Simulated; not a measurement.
# Two-dimensional strain map in HgSe

The calculation used an electronic-structure code, DFT PBEsol, scalar-relativistic, plane waves, PAW. Cutoff 420 eV, Γ-centred 14×14×14 k-points, Gaussian smearing of 0.15 eV. Spin–orbit coupling is left out, which can shift energies with elements as heavy as these. No spin polarisation. Energies are free energies at this smearing, counted from the undisturbed cell; pressure is positive in compression.

The starting cell (as given, not relaxed at this level; it stands at 1.7 GPa):

```
Hg Se
1.0
     0.00000    3.03600    3.03600
     3.03600    0.00000    3.03600
     3.03600    3.03600    0.00000
Hg Se
1 1
Cartesian
  0.0000 0.0000 0.0000
  4.5540 4.5540 4.5540
```

The cell is strained by p along both x and y and by q along z, fractional coordinates fixed. Points are written (p, q).

Energy above the undisturbed cell in meV/atom (a dash: not computed):

| p \ q | -0.030 | 0.000 | 0.030 |
| --- | --- | --- | --- |
| -0.030 | 73.0 | 38.2 | 16.7 |
| 0.000 | 14.3 | 0.0 | -3.5 |
| 0.030 | ? | ? | – |

Task: Fill in the withheld energies.

Result: (0.030, -0.030): -1.3; (0.030, 0.000): 0.4.

Cost: 8 of the runs behind this (PBEsol single point; inputs of 2 atoms) needed 9.9 to 24 s of wall time each (median 23 s), on one thread (processor not recorded). The program was a development build.
